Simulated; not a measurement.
Space group P6_3/mmc (No. 194). a = 4.033 Å, b = 4.033 Å, c = 5.659 Å, α = 90.00°, β = 90.00°, γ = 120.00°
```tsv
atom	site	symmetry	x	y	z
Sn	2c	-6m2	0.3333	0.6667	0.2500
Ir	2a	-3m.	0.0000	0.0000	0.0000
```

Equation of state of this SnIr structure (not necessarily the ground state), with shape and atoms relaxed at each volume where symmetry leaves them free. It has no gap at any of these volumes. These are results of DFT PBE, scalar-relativistic, plane waves, PAW, not measurements.

Settings: cutoff 420 eV, Γ-centred mesh 12×12×8 on the computed 4-atom cell, Gaussian smearing of 0.10 eV; no spin polarisation.

```tsv
V (Å³/atom)	E − E(largest V) (meV/atom)	P (GPa)
17.535	96.99	26.67
18.133	13.90	18.13
18.731	-40.00	10.98
19.329	-69.42	4.99
19.927	-78.38	-0.02
20.524	-70.22	-4.20
21.122	-47.85	-7.67
21.919	0.00	-11.40
```

Fit a third-order Birch–Murnaghan equation to E(V).

V0 = 19.92 Å³/atom, B0 = 152 GPa, B0' = 5.0.

Spin-orbit coupling is left out, which matters for the bands of heavy elements.

Time and hardware: 8 of the runs behind this (inputs of 4 atoms) took 32 to 58 s of wall time each (median 44 s), on one thread of Intel Xeon Platinum 8488C (Sapphire Rapids). The hosts were shared, and the program was a development build.
